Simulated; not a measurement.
# Te2Pd (Merenskyite) (P-3m1): reference runs

Reference runs on Te2Pd (Merenskyite): the cell as given.

All numbers are computed with an electronic-structure code; they aren't measurements. Logs are shortened: lines on timing, memory, paths and dates and some standing lists are left out, and cuts for length are marked.

### 1 The structure

Symmetry: P-3m1, No. 164, trigonal system. Conventional cell: a = 4.037 Å, b = 4.037 Å, c = 5.126 Å, α = 90.00°, β = 90.00°, γ = 120.00°. Te (site symmetry 3m) is surrounded by 3 Pd at 2.66 Å. Pd (site symmetry -3m) has 6 Te at 2.66 Å as nearest neighbours.

### 2 Single point, PBEsol

File input.yaml:

```yaml
crystal:
  lattice:
    - [4.0365, 0.0, 0.0]
    - [-2.01825, 3.4957115424, 0.0]
    - [0.0, 0.0, 5.1262]
  atoms:
    - { symbol: Te, position: [0.6666666667, 0.3333333333, 0.75] }
    - { symbol: Te, position: [0.3333333333, 0.6666666667, 0.25] }
    - { symbol: Pd, position: [0.0, 0.0, 0.0] }
kpoints:
  mp_grid: { grid: [8, 8, 5] }
scf:
  occupations: { method: fermi_dirac, width: 0.05 }
hamiltonian:
  xc: pbesol
  pseudopotentials: { kind: all_electron, lapw: { basis_error: 0.001 } }
output:
  forces: true
  stress: true
  eigenvalues: true
  populations: true
```

Potentials or basis: all-electron LAPW, scalar-relativistic.

Command:

```sh
$ dft run input.yaml --threads 2 --pin off --max-ram 8192MiB --backend cpu --events-out ev --progress --plain --runs-dir out
```

Output:

```text
Warning: RAYON_NUM_THREADS=2 ignored (pool sized by the plan → 2); use --threads N
Te: projections on atomic orbitals take those of the free atom 1s2 2s2 2p6 3s2 3p6 3d10 4s2 4p6 4d10 5s2 5p4, of charge +0.00 (hamiltonian.pseudopotentials.projection_atoms)
Pd: projections on atomic orbitals take those of the free atom 1s2 2s2 2p6 3s2 3p6 3d10 4s2 4p6 4d10, of charge +0.00 (hamiltonian.pseudopotentials.projection_atoms)
LAPW: plane waves up to 8.670 Å⁻¹, error target 1.0e-3 eV per atom; small_component_spin mean_spin; Pd in spheres of 1.332 Å, 28 of its electrons in bands, Dirac shells []; Te in spheres of 1.327 Å, 24 of its electrons in bands, Dirac shells [] (how accurate: hamiltonian.pseudopotentials.lapw.basis_error, Limitations)
Engine: dft, aarch64-unknown-linux-gnu
Pseudopotentials: kind: all_electron
Pseudopotential: Te, LAPW, valence charge 24, lapw/all_electron/scalar/gaussian/Te, Koelling and Harmon's equation, gaussian nucleus
Pseudopotential: Pd, LAPW, valence charge 28, lapw/all_electron/scalar/gaussian/Pd, Koelling and Harmon's equation, gaussian nucleus
Functional definition: PBEsol
  exchange = pbesol_x
  correlation = pbesol_c
Crystal: 3 atoms, lattice volume = 72.333 Å³
Basis set: ecut = 286.4186936629505 eV, 795 PW (Γ), exchange–correlation at level 2
Bands: 46, of which v1, the nominal top of the filled ones, is band 38 counted from 1 (37 counted from 0)
Symmetry: 12 space group operations
Space group: P-3m1 (ITA 164), of the structure as read, at distance tolerance 4.2e-5 Å
k-points: 40 of 320
Non-local potential: Te, projectors of the file, none
Non-local potential: Pd, projectors of the file, none
Initial density: superposition of atomic densities (chi_scale 0.1, normalization cell, long waves kept (reshape's long-wave potential 0.00 eV rms))
Initial wavefunctions: plane waves of lowest kinetic energy (no species holds an atomic orbital)
Functional: x = pbesol(κ = 0.804, μ = 0.12345679012345678), c = pbesol(β = 0.046)
iter 1 solved again at ethr=9.88e-3 eV; its pass at ethr=1.00e-1 eV (dr2=7.51e0 eV) is discarded
SCF iter   1: F=—  HF=-506856.549885 eV  |F-HF|=—  |Δ(HF+E_count)|=         —  Δρ=7.16e-2  dr2=7.51e0  ethr=9.88e-3  ⟨swp⟩=2.0  Hψ=11819  notcnv=0
preconditioner: auto → LDOS  [insulator: Δε(μ)=0.314 eV  Ē_g=10.196 eV  σ=0.050 eV  W_gap=0.70  n_scr=22 (ndim 8)  ℏωp=20.5 eV  f_vac=0.052  D(μ)=0.70/eV (n_scr^D=2)  ε∞_Penn≈5.0  β→1.0]
SCF iter   2: F=—  HF=-506857.555210 eV  |F-HF|=—  |Δ(HF+E_count)|=    1.01e0  Δρ=4.86e-2  dr2=3.53e0  ethr=9.88e-3  ⟨swp⟩=3.0  Hψ=5367  notcnv=0
iter 3 solved again at ethr=3.75e-4 eV; its pass at ethr=4.64e-3 eV (dr2=2.85e-1 eV) is discarded
SCF iter   3: F=—  HF=-506853.530562 eV  |F-HF|=—  |Δ(HF+E_count)|=    4.02e0  Δρ=1.24e-2  dr2=2.84e-1  ethr=3.75e-4  ⟨swp⟩=2.0  Hψ=8909  notcnv=0
SCF iter   4: F=—  HF=-506853.451322 eV  |F-HF|=—  |Δ(HF+E_count)|=         —  Δρ=5.04e-3  dr2=4.40e-2  ethr=3.74e-4  ⟨swp⟩=2.0  Hψ=5366  notcnv=0
the basis was enlarged: its passes take 468.7 KiB over the memory plan, 2 of 2 planned eigensolver slots
SCF iter   5: F=—  HF=-506853.441333 eV  |F-HF|=—  |Δ(HF+E_count)|=   9.99e-3  Δρ=2.19e-3  dr2=6.89e-3  ethr=5.79e-5  ⟨swp⟩=2.0  Hψ=5466  notcnv=0
SCF iter   6: F=—  HF=-506853.439241 eV  |F-HF|=—  |Δ(HF+E_count)|=   2.09e-3  Δρ=1.21e-3  dr2=2.56e-3  ethr=9.06e-6  ⟨swp⟩=2.0  Hψ=5187  notcnv=0
SCF iter   7: F=—  HF=-506853.438477 eV  |F-HF|=—  |Δ(HF+E_count)|=   7.65e-4  Δρ=3.59e-4  dr2=2.13e-4  ethr=3.37e-6  ⟨swp⟩=2.0  Hψ=5187  notcnv=0
SCF iter   8: F=—  HF=-506853.438403 eV  |F-HF|=—  |Δ(HF+E_count)|=   7.36e-5  Δρ=2.50e-5  dr2=1.43e-6  ethr=2.81e-7  ⟨swp⟩=2.0  Hψ=5187  notcnv=0
SCF iter   9: F=—  HF=-506853.438402 eV  |F-HF|=—  |Δ(HF+E_count)|=   5.46e-7  Δρ=1.14e-5  dr2=1.57e-7  ethr=1.88e-9  ⟨swp⟩=2.0  Hψ=5187  notcnv=0
SCF iter  10: F=-506853.438402 eV  HF=-506853.438402 eV  |F-HF|=5.82e-11  |Δ(HF+E_count)|=   4.02e-8  Δρ=1.94e-6  dr2=2.98e-9  ethr=2.07e-10  ⟨swp⟩=2.0  Hψ=5187  notcnv=0
SCF 1 converged in 10 iterations: F = -506853.438402 eV  dr2 = 2.98e-9
SCF converged after 10 iterations
Free energy (F): -506853.438402 eV
Harris-Foulkes:  -506853.438402 eV  (|F-HF|=5.82e-11)
Internal energy: -506853.423425 eV  (E = F + TS)
E sigma→0 (E₀):  -506853.430914 eV
Entropy (-TS):   -0.014978 eV (-4.993 meV/atom)
Fermi energy:    15.237872 eV
--- Per-component energies (eV) ---
  E_band       = -5392.178630
  E_kinetic    = 533534.132695
  E_xc         = -13280.872426
  E_electrostatic = -1027106.683693  (all electrons and nuclei)
  E_smearing   = -0.014978  (= −TS)
  E_closure    = 0.000000  (closes the sum)
  E_atoms      = -506840.913817  (free atoms, spherical and without spin; not in F)
  Σ components = -506853.438402   (vs F -506853.438402, Δ=0.00e0)
  Basis errors (estimates in eV, not in F): energy 4.2e-4 per atom: plane waves 3.7e-4 (2.1e-4 summed), levels above the bands 1.1e-69, relativity 1.7e-8, radial functions 5.0e-5, core shells 1.5e-7; eigenvalues (radial functions only) 1.2e-6; not estimated: angular momenta, meshes, grids; target (lapw.basis_error) 1.0e-3; muffin-tin radii Pd 1.332 Å, Te 1.327 Å
--- Forces (eV/Å), atoms counted from 1 ---
  atom   1  Te    -0.00000000    -0.00000000    -0.70947023
  atom   2  Te     0.00000000     0.00000000     0.70947023
  atom   3  Pd     0.00000000     0.00000000     0.00000000
  max |Σ_I F_I| component: 2.31e-18 eV/Å
--- Stress (GPa, compression-positive) ---
        2.725168      -0.000000       0.000000
        0.000000       2.725168       0.000000
        0.000000       0.000000       1.924310
  P = ⅓ Tr σ = 2.4582 GPa (24.582 kbar)
--- Band table (eV; the first three rows and the last of 40) ---
  k-point 0: bands = ["-310.4700", "-310.4700", "-310.4174", "-310.4174", "-310.4038", "-144.5205", "-144.5205", "-94.6429", "-94.6426", "-94.6154", "-94.6154", "-94.6153", "-94.6153", "-70.0863", "-35.8922", "-35.8922", "-35.7684", "-22.0866", "-22.0866", "-22.0802", "-22.0750", "-22.0615", "-22.0615", "-22.0525", "-22.0525", "-22.0494", "-22.0494", "1.4819", "4.9031", "8.9524", "9.7470", "9.7470", "11.5503", "11.5503", "12.8245", "15.0181", "15.0181", "16.0742", "16.0742", "16.9852", "18.1490", "20.3739", "21.4956", "21.4956", "24.6630", "24.8993"]
  k-point 1: bands = ["-310.4700", "-310.4700", "-310.4174", "-310.4174", "-310.4038", "-144.5205", "-144.5205", "-94.6428", "-94.6426", "-94.6154", "-94.6154", "-94.6153", "-94.6153", "-70.0863", "-35.8922", "-35.8922", "-35.7684", "-22.0847", "-22.0847", "-22.0797", "-22.0755", "-22.0651", "-22.0651", "-22.0526", "-22.0526", "-22.0477", "-22.0477", "1.6676", "4.3317", "9.6537", "9.7758", "9.7758", "11.5393", "11.5393", "12.8853", "14.7363", "14.7363", "16.1437", "16.4620", "16.4620", "18.4744", "20.8728", "21.1465", "21.1465", "23.8457", "23.8457"]
  k-point 2: bands = ["-310.4700", "-310.4700", "-310.4174", "-310.4174", "-310.4038", "-144.5205", "-144.5205", "-94.6428", "-94.6427", "-94.6154", "-94.6154", "-94.6154", "-94.6154", "-70.0863", "-35.8922", "-35.8922", "-35.7684", "-22.0794", "-22.0794", "-22.0784", "-22.0767", "-22.0722", "-22.0722", "-22.0526", "-22.0526", "-22.0458", "-22.0458", "2.1590", "3.3753", "9.8237", "9.8237", "10.7694", "11.5235", "11.5235", "13.1596", "14.4225", "14.4225", "14.6894", "16.9972", "16.9972", "19.4261", "20.6478", "20.6478", "21.3502", "22.9194", "22.9194"]
  k-point 39: bands = ["-310.4700", "-310.4700", "-310.4174", "-310.4174", "-310.4038", "-144.5205", "-144.5205", "-94.6427", "-94.6427", "-94.6154", "-94.6154", "-94.6154", "-94.6154", "-70.0862", "-35.8945", "-35.8938", "-35.7682", "-22.0828", "-22.0824", "-22.0799", "-22.0704", "-22.0679", "-22.0675", "-22.0509", "-22.0494", "-22.0493", "-22.0463", "3.6484", "3.7650", "9.1886", "9.4919", "10.3941", "11.0292", "11.3794", "11.7185", "11.9045", "12.5214", "12.8182", "16.9956", "17.5374", "21.4317", "21.7487", "22.8182", "23.0717", "23.7621", "24.2643"]
--- Löwdin populations: 3 sites ---
  site symbol       q [e]
     0     Te     52.2494
     1     Te     52.2494
     2     Pd     45.1953
  spilling = 0.002039 (of n_electrons = 150.000000)
```

It took 23 s on 2 threads of Arm Neoverse V2, shared host; peak memory 0.54 GiB.

Results:

* Free energy: -506853.4384 eV
* Pressure: 2.5 GPa
* Largest force: 0.709 eV/Å
* Band gap on the k mesh: none (metal or under the smearing width)
* Loewdin charges: Te -0.25; Pd +0.80 e

Forces on the atoms (eV/Å):
```
Te   0.000  0.000 -0.709
Te   0.000  0.000  0.709
Pd   0.000  0.000  0.000
```

Caveat: the atomic charges don't sum to the cell's charge; the cell's inner coordinates are idealised or old, which leaves forces on the atoms.

### 3 Equation of state, PBEsol

Potentials or basis: all-electron LAPW, scalar-relativistic.

No new run: the results of the series are fitted here.

What came out:

```
Equilibrium volume                        : 24.72 Å³/atom
Bulk modulus at fixed shape and positions : 92 GPa
Pressure derivative of the bulk modulus   : 4.9
```

Energy against volume, from the lowest point:
```tsv
volume (Å³/atom)	energy (meV/atom)
22.664	58.25
23.147	32.69
23.629	15.02
24.111	4.38
24.593	0.00
25.075	1.18
25.558	7.33
```

Caveat: the cell was scaled at fixed shape and fractional positions, which overstates the stiffness of a crystal with free parameters, most of all of layers and chains; the cell's inner coordinates are idealised or old, which leaves forces on the atoms.
